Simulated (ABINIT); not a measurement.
Crystal: TiNi.

```
CELL_PARAMETERS angstrom
2.98807 0.00000 0.00000
0.00000 2.98807 0.00000
0.00000 0.00000 2.98807
ATOMIC_POSITIONS crystal
Ni 0.00000 0.00000 0.00000
Ti 0.50000 0.50000 0.50000
```

The cell comes from a database or a generator and needn't be the stable form of this composition.

Base run:

* Program: ABINIT 10.8.3 (patched build)
* Functional: PBE
* Potentials or basis: JTH PAW PBE v2.0
* Cutoff: 1116 eV
* k mesh: 7 × 7 × 7
* Occupations: fermi-dirac, width 0.05 eV
* Spin: collinear spin, ferromagnetic start
* Starting moments: [1.0, 1.0] μB

Its results: band gap on the k mesh none (metal or under the smearing width); pressure 3.9 GPa; net moment 0.00 μB per cell.

Problem. The run is repeated on the same cell with these changes: k mesh from 7 × 7 × 7 to 5 × 5 × 5. What comes out?

Solution. Band gap on the k mesh none (metal or under the smearing width); pressure 4.9 GPa; net moment 0.00 μB per cell.

Caveats: some runs use coarse meshes; small starting moments can end in a higher magnetic state in this program.

Time and hardware: of two timed runs behind this (PBE single point; inputs of 2 atoms), the shorter needed 76 s of wall time and the longer 2.2 min, on one thread of Intel Xeon Platinum 8488C (Sapphire Rapids). Launch command: `abinit run.abi > log 2>&1`. The hosts were shared with other jobs.
